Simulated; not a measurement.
## Ba2HN, a database entry at a rescaled volume

```xyz
4
Lattice="4.0675 0.0000 0.0000 -2.0337 3.5225 0.0000 0.0000 -2.3483 6.9013" Properties=species:S:1:pos:R:3 pbc="T T T"
N     2.0337   -1.1742    3.4507
Ba    0.0000    0.0000    4.9698
Ba    2.0337    1.1742    1.9315
H     0.0000    0.0000    0.0000
```

Single point with r2SCAN, no spin polarisation. Cutoff 500 eV, PAW datasets, 8×8×8 Γ-centred k mesh, fermi-dirac filling (width 0.0161 eV).

Problem. What does the stress say?

Solution. The pressure is -1.6 GPa (compression positive), so with the atoms held at these fractions the cell would first shrink.

Problem. Is there a gap, and of what kind?

Solution. The gap is 1.37 eV, indirect (the least direct gap found is 1.61 eV).

Problem. How is the charge shared?

Solution. Bader charges in e: Ba +1.31, H -0.78, N -1.85. In the mean Ba gives up most and N takes most.

Problem. Where is the largest force?

Solution. The largest is on Ba2 (and as large on other atoms): 0.29 eV/Å, components (0.00, 0.00, -0.29). It makes 57° with the line to a nearest neighbour, N1 at 2.80 Å.

Problem. What do density and ELF say about some of the short contacts?

Solution. N–Ba at 2.80 Å: least valence density 0.22 e/Å³ and ELF 0.14 there, a closed-shell (ionic or weak) contact. Ba–H at 3.04 Å: least valence density 0.08 e/Å³ and ELF 0.08 there, a closed-shell (ionic or weak) contact. Both are smooth PAW fields, read partly inside the augmentation spheres.

Origin: a database entry at a rescaled volume.

Run time: the run behind this (4 atoms in its input) took 46 s of wall time on one thread (processor not recorded). The program was a development build.
